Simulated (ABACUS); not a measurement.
# CdSe (F-43m) in ABACUS: notebook, part 2 of 2

ABACUS 3.10.1.

## Step 3: Single point, LDA

Contents of run_abacus.py:

```python
"""ABACUS run from a structure file: ASE reads it, the script writes STRU, KPT and INPUT."""
import re
import subprocess
from ase.io import read
from ase.units import Bohr

atoms = read("CdSe.cif")
atoms = atoms[(-atoms.numbers).argsort(kind="stable")]  # ABACUS lists atoms element by element
pseudo = {'Cd': 'cd_lda_v1.uspp.F.UPF', 'Se': 'se_lda_v1.uspp.F.UPF'}
orbital = {}
magmoms = None
kmesh = [6, 6, 6]
params = {
    'suffix': 'CdSe',
    'calculation': 'scf',
    'basis_type': 'pw',
    'pseudo_dir': './',
    'symmetry': 1,
    'dft_functional': 'pz',
    'ecutwfc': 40,
    'pseudo_rcut': 10,
    'nspin': 1,
    'nbands': 19,
    'ks_solver': 'dav',
    'smearing_method': 'fd',
    'smearing_sigma': 0.00367493,
    'scf_thr': 1e-08,
    'scf_nmax': 100,
    'mixing_type': 'broyden',
    'mixing_beta': 0.7,
    'cal_force': 1,
    'cal_stress': 1,
    'ecutrho': 320,
    'out_chg': 1,
    'kpar': 4,
}

symbols = atoms.get_chemical_symbols()
elements = list(dict.fromkeys(symbols))
lines = ["ATOMIC_SPECIES"] + [f"{e} {atoms.get_masses()[symbols.index(e)]:.4f} {pseudo[e]}" for e in elements]
if orbital:
    lines += ["", "NUMERICAL_ORBITAL"] + [orbital[e] for e in elements]
lines += ["", "LATTICE_CONSTANT", f"{1 / Bohr:.10f}", "", "LATTICE_VECTORS"]
lines += [" ".join(f"{x:.10f}" for x in v) for v in atoms.cell]
lines += ["", "ATOMIC_POSITIONS", "Direct"]
for e in elements:
    lines += ["", e, "0.0", str(symbols.count(e))]
    for i, p in enumerate(atoms.get_scaled_positions(wrap=False)):
        if symbols[i] == e:
            mag = "" if magmoms is None else " mag " + " ".join(str(x) for x in (magmoms[i] if isinstance(magmoms[i], list) else [magmoms[i]]))
            lines.append(" ".join(f"{x:.10f}" for x in p) + " 1 1 1" + mag)
open("STRU", "w").write("\n".join(lines) + "\n")
open("KPT", "w").write("K_POINTS\n0\nGamma\n%d %d %d 0 0 0\n" % tuple(kmesh))
open("INPUT", "w").write("INPUT_PARAMETERS\n" + "".join(f"{k:<20s}{v}\n" for k, v in params.items()))

done = subprocess.run(['mpirun', '-np', '4', 'abacus'])
if done.returncode:
    raise SystemExit(done.returncode)
log = open("OUT.CdSe/running_scf.log").read()
print("final energy (eV):", re.findall(r"FINAL_ETOT_IS (\S+)", log))
```

Contents of CdSe.cif:

```cif
data_CdSe
_cell_length_a 4.34201917
_cell_length_b 4.34201917
_cell_length_c 4.34201917
_cell_angle_alpha 60.00000000
_cell_angle_beta 60.00000000
_cell_angle_gamma 60.00000000
_space_group_name_H-M_alt 'P1'
_space_group_name_Hall 'P 1'
_space_group_IT_number 1
loop_
_space_group_symop_operation_xyz
'x,y,z'
loop_
_atom_site_label
_atom_site_type_symbol
_atom_site_symmetry_multiplicity
_atom_site_Wyckoff_symbol
_atom_site_fract_x
_atom_site_fract_y
_atom_site_fract_z
_atom_site_occupancy
Cd1 Cd 1 a 0.0000000000 0.0000000000 0.0000000000 1
Se1 Se 1 a 0.2500000000 0.2500000000 0.2500000000 1
```

Potentials or basis: GBRV ultrasoft 1.5 LDA, plane waves.

Command:

```console
> OMP_NUM_THREADS=1 python run_abacus.py > log
```

running log:

```text
ABACUS v3.10.1

               Atomic-orbital Based Ab-initio Computation at UStc

 ------------------------------------------------------------------------------------

 READING GENERAL INFORMATION
                           global_out_dir = OUT.CdSe/
                           global_in_card = INPUT
                               pseudo_dir = ./
                              orbital_dir =
                                    DSIZE = 4
                                    GSIZE = 1

 READING UNITCELL INFORMATION
                                    ntype = 2
                  lattice constant (Bohr) = 1.88973
              lattice constant (Angstrom) = 1

 READING ATOM TYPE 1
                               atom label = Cd
                      L=0, number of zeta = 1
                      L=1, number of zeta = 1
                      L=2, number of zeta = 1
             number of atom for this type = 1

 READING ATOM TYPE 2
                               atom label = Se
                      L=0, number of zeta = 1
                      L=1, number of zeta = 1
                      L=2, number of zeta = 1
             number of atom for this type = 1

                        TOTAL ATOM NUMBER = 2
DIRECT COORDINATES
    atom                   x                   y                   z     mag                  vx                  vy                  vz
taud_Cd1            0.0000000000        0.0000000000        0.0000000000  0.0000        0.0000000000        0.0000000000        0.0000000000
taud_Se1            0.2500000000        0.2500000000        0.2500000000  0.0000        0.0000000000        0.0000000000        0.0000000000

                          Volume (Bohr^3) = 390.622
                             Volume (A^3) = 57.8842

 Lattice vectors: (Cartesian coordinate: in unit of a_0)
             +4.34202                  +0                  +0
             +2.17101             +3.7603                  +0
             +2.17101            +1.25343            +3.54524
 Reciprocal vectors: (Cartesian coordinate: in unit of 2 pi/a_0)
            +0.230308           -0.132968          -0.0940227
                   -0           +0.265936          -0.0940227
                   +0                  -0           +0.282068
 The esolver type has been set to : ksdft_pw

                PAO radial cut off (Bohr) = 10

 Read in pseudopotential file is cd_lda_v1.uspp.F.UPF
                     pseudopotential type = US
          exchange-correlation functional = PZ
                 nonlocal core correction = 1
                        valence electrons = 12
                                     lmax = 2
                           number of zeta = 3
                     number of projectors = 6
                           L of projector = 0
                           L of projector = 0
                           L of projector = 1
                           L of projector = 1
                           L of projector = 2
                           L of projector = 2
                PAO radial cut off (Bohr) = 10

 Read in pseudopotential file is se_lda_v1.uspp.F.UPF
                     pseudopotential type = US
          exchange-correlation functional = PZ
                 nonlocal core correction = 1
                        valence electrons = 6
                                     lmax = 2
                           number of zeta = 2
                     number of projectors = 6
                           L of projector = 0
                           L of projector = 0
                           L of projector = 1
                           L of projector = 1
                           L of projector = 2
                           L of projector = 2
     initial pseudo atomic orbital number = 13

 SETUP THE ELECTRONS NUMBER
            electron number of element Cd = 12
      total electron number of element Cd = 12
            electron number of element Se = 6
      total electron number of element Se = 6
            AUTOSET number of electrons:  = 18
                           occupied bands = 9
[... 115 lines left out ...]
       4  0.50000000  0.50000000  0.50000000  0.0185       3
       5  0.16666667  0.16666667  0.00000000  0.0278       7
       6  0.33333333  0.33333333  0.16666667  0.1111       8
[... 8 lines left out ...]
      15  0.50000000  0.33333333 -0.33333333  0.1111      52
      16  0.50000000  0.33333333 -0.16666667  0.0556      58

                               nkstot now = 16
[... K-POINTS DIRECT COORDINATES: 16 rows ...]

           k-point number in this process = 4
       minimum distributed K point number = 4
[... stars of the k points ...]

[... K-POINTS CARTESIAN COORDINATES: 4 rows ...]

[... K-POINTS DIRECT COORDINATES: 4 rows ...]

 SETUP PLANE WAVES FOR WAVE FUNCTIONS
     energy cutoff for wavefunc (unit:Ry) = 40
              fft grid for wave functions = [ 36, 36, 36 ]
                    number of plane waves = 2085
                         number of sticks = 211

 PARALLEL PW FOR WAVE FUNCTIONS
     PROC   COLUMNS(POT)             PW
        1            211           2085
 --------------- sum -------------------
        1            211           2085

 SETUP NONLOCAL PSEUDOPOTENTIALS IN PLANE WAVE BASIS
 Cd non-local projectors:
 projector 1 L=0
 projector 2 L=0
 projector 3 L=1
 projector 4 L=1
 projector 5 L=2
 projector 6 L=2
 Se non-local projectors:
 projector 1 L=0
 projector 2 L=0
 projector 3 L=1
 projector 4 L=1
 projector 5 L=2
 projector 6 L=2
      TOTAL NUMBER OF NONLOCAL PROJECTORS = 36

 Init Non-Local PseudoPotential table :
 Init Non-Local-Pseudopotential done.

                                     npwx = 1687

 Make real space PAO into reciprocal space.
       max mesh points in Pseudopotential = 767
     dq(describe PAO in reciprocal space) = 0.01
                                    max q = 763

 number of pseudo atomic orbitals for Cd is 3
WARNING: norm of atomic wavefunction # 2 of atomic type Cd is 0.999992, renormalized
WARNING: norm of atomic wavefunction # 3 of atomic type Cd is 0.999281, renormalized

 number of pseudo atomic orbitals for Se is 2
WARNING: norm of atomic wavefunction # 2 of atomic type Se is 0.999993, renormalized

 -------------------------------------------
 SELF-CONSISTENT
 -------------------------------------------
                                 init_chg = atomic

 PW ALGORITHM --------------- ION=   1  ELEC=   1--------------------------------

 Notice: Threshold on eigenvalues was too large.
 hsover_error=0.18 > DRHO=0.0928553
 Origin diag ethr = 0.01
 New diag ethr = 0.000515863

 Density error is 0.0913639693409
                          Error Threshold = 0.000515863028671
----------------------------------------------------------
     Energy           Rydberg                 eV
----------------------------------------------------------
 E_KohnSham     -157.7502377505      -2146.3020942617
 E_Harris       -159.9381096485      -2176.0696185680
 E_Fermi        0.3568679490         4.8554375401
----------------------------------------------------------
[... 63 lines left out ...]
 Density error is 8.23379538721e-10
                          Error Threshold = 7.82318875978e-11
----------------------------------------------------------
     Energy           Rydberg                 eV
----------------------------------------------------------
 E_KohnSham     -157.7835698087      -2146.7556001790
 E_KS(sigma->0) -157.7835516878      -2146.7553536319
 E_Harris       -157.7835981525      -2146.7559858159
 E_band         -2.0846559917        -28.3631998573
 E_one_elec     -42.5964521097       -579.5544632763
 E_Hartree      34.1221642133        464.2558613932
 E_xc           -68.2373271965       -928.4164661630
 E_Ewald        -81.0719184741       -1103.0400390387
 E_entropy(-TS) -0.0000362417        -0.0004930943
 E_descf        0.0000000000         0.0000000000
 E_exx          0.0000000000         0.0000000000
 E_Fermi        0.3539050968         4.8151258670
----------------------------------------------------------

 charge density convergence is achieved
 final etot is -2146.7556002 eV
 EFERMI = 4.815125867 eV

 STATE ENERGY(eV) AND OCCUPATIONS    NSPIN == 1
 1/4 kpoint (Cartesian) = 0.0000 0.0000 0.0000 (1687 pws)
       1       -7.88468     0.00925926
       2       -3.15983     0.00925926
       3       -3.15983     0.00925926
       4       -3.15983     0.00925926
       5       -2.80823     0.00925926
       6       -2.80823     0.00925926
[... 74 lines left out ...]
      18        18.1576        0.00000
      19        18.1576        0.00000

------------------------------------------------------------------------------------------
 TOTAL-FORCE (eV/Angstrom)
------------------------------------------------------------------------------------------
                       Cd1         0.0000000000         0.0000000000         0.0000000000
                       Se1         0.0000000000         0.0000000000         0.0000000000
------------------------------------------------------------------------------------------

----------------------------------------------------------------
 TOTAL-STRESS (KBAR)
----------------------------------------------------------------
       -32.3106011720        -0.0000000000        -0.0000000000
        -0.0000000000       -32.3106011727        -0.0000000000
        -0.0000000000        -0.0000000000       -32.3106011725
----------------------------------------------------------------
 TOTAL-PRESSURE: -32.310601 KBAR

 --------------------------------------------
 !FINAL_ETOT_IS -2146.7556001790262599 eV
 --------------------------------------------
```

What came out:

```
Free energy            : -2146.7556 eV
Pressure               : -3.2 GPa
Band gap on the k mesh : 0.24 eV, direct
```

Levels at points of the mesh, in eV from the valence-band top:
```csv
k point,band 5,band 6,band 7,band 8,band 9,band 10,band 11,band 12,band 13,band 14
"(0.00, 0.00, 0.00)",-7.47,-7.47,0.00,0.00,0.00,0.24,5.77,5.77,5.77,9.33
"(0.50, 0.50, 0.50)",-7.45,-7.20,-4.35,-0.73,-0.73,2.11,6.31,6.31,7.08,9.65
"(0.50, 0.50, 0.00)",-7.41,-7.15,-4.06,-1.81,-1.81,2.98,3.56,8.70,9.83,9.83
```

As with any semilocal functional, this LDA gap is likely too small.

## Step 4: Relaxation of cell and atoms, LDA

Contents of INPUT:

```
INPUT_PARAMETERS
suffix              CdSe
calculation         cell-relax
basis_type          pw
pseudo_dir          ./
symmetry            1
dft_functional      pz
ecutwfc             40
pseudo_rcut         10
nspin               1
nbands              13
ks_solver           dav
smearing_method     fd
smearing_sigma      0.00367493
scf_thr             1e-08
scf_nmax            100
mixing_type         broyden
mixing_beta         0.7
cal_force           1
cal_stress          1
ecutrho             320
relax_nmax          60
force_thr_ev        0.02
relax_method        cg
out_stru            1
stress_thr          0.5
kpar                4
```

Contents of STRU:

```
ATOMIC_SPECIES
Cd 112.4140 cd_lda_v1.uspp.F.UPF
Se 78.9710 se_lda_v1.uspp.F.UPF

LATTICE_CONSTANT
1.8897261246

LATTICE_VECTORS
0.0000000000 3.0702711986 3.0702711986
3.0702711986 0.0000000000 3.0702711986
3.0702711986 3.0702711986 0.0000000000

ATOMIC_POSITIONS
Cartesian

Cd
0.0
1
0.0000000000 0.0000000000 0.0000000000 1 1 1

Se
0.0
1
1.5351355993 1.5351355993 1.5351355993 1 1 1
```

Contents of KPT:

```
K_POINTS
0
Gamma
6 6 6 0 0 0
```

Command:

```console
> OMP_NUM_THREADS=1 mpirun -np 4 abacus > log
```

The run converged. Its results:

- Free energy: -2146.7922 eV
- Relaxed volume: 27.21 Å³/atom
- Relaxed cell: a = 4.254 Å, b = 4.254 Å, c = 4.254 Å, α = 60.00°, β = 60.00°, γ = 60.00°
- Space group after relaxing (to 0.05 Å): F-43m (No. 216)
- Energy gained by relaxing: 18.3 meV/atom
- Ionic steps: 3
- Pressure after relaxing: 0.0 GPa
- Band gap on the k mesh: 0.36 eV, direct

Step by step:
| step | energy change (eV) | largest force (eV/Å) | pressure (GPa) | volume (Å³) |
| --- | --- | --- | --- | --- |
| 1 | 0.0000 | 0.0000 | -3.20 | 57.88 |
| 2 | -0.0293 | 0.0000 | 1.72 | 53.01 |
| 3 | -0.0366 | 0.0000 | 0.01 | 54.43 |

Final structure:
```cif
data_structure
_symmetry_space_group_name_H-M 'P 1'
_symmetry_Int_Tables_number 1
_cell_length_a 4.2539
_cell_length_b 4.2539
_cell_length_c 4.2539
_cell_angle_alpha 60.000
_cell_angle_beta 60.000
_cell_angle_gamma 60.000
_cell_volume 54.43
loop_
_atom_site_label
_atom_site_type_symbol
_atom_site_fract_x
_atom_site_fract_y
_atom_site_fract_z
_atom_site_occupancy
Cd1 Cd 0.00000 0.00000 0.00000 1
Se1 Se 0.25000 0.25000 0.25000 1
```

Levels at points of the mesh, in eV from the valence-band top:
```tsv
k point	band 6	band 7	band 8	band 9	band 10	band 11
(0.00, 0.00, 0.00)	-7.63	0.00	0.00	0.00	0.36	5.77
(0.50, 0.50, 0.50)	-7.31	-4.71	-0.83	-0.83	2.18	6.32
(0.50, 0.50, 0.00)	-7.25	-4.35	-2.03	-2.03	2.87	3.62
```

## Step 5: Summary

```csv
task,level,potentials or basis,spin,cell,k mesh,cutoff (eV),SCF threshold on the density,eigensolver,mixing share,symmetry key,max steps of the relaxation,gap on the mesh (eV),pressure (GPa)
single point,PBE,"PseudoDojo NC FR 0.4 PBE standard, DZP LCAO (the cutoffs set its grid)","SOC, no magnetisation",as given,5 × 5 × 5,1401,1e-07,genelpa,0.4,0,-,0.61,-
single point,LDA,"GBRV ultrasoft 1.5 LDA, plane waves",off,as given,6 × 6 × 6,544,1e-08,dav,0.7,1,-,0.24,-3.2
relaxation of cell and atoms,LDA,"GBRV ultrasoft 1.5 LDA, plane waves",off,relaxed,6 × 6 × 6,544,1e-08,dav,0.7,1,60,0.36,0.0
```

Alike in all rows: smearing fermi-dirac 0.05 eV.

Caveats: the atomic orbitals were generated for these runs and aren't a published set (some runs); the local potential of these files has a noisy tail that shifts the pressure, which isn't listed (some runs); an odd mesh through Γ misses points on the zone boundary, where band edges often lie (some runs); the basis of atomic orbitals isn't converged, which shifts pressures, moduli and gaps (some runs).

Total energies depend on the potentials used, so only differences within one code and one set of settings carry meaning.
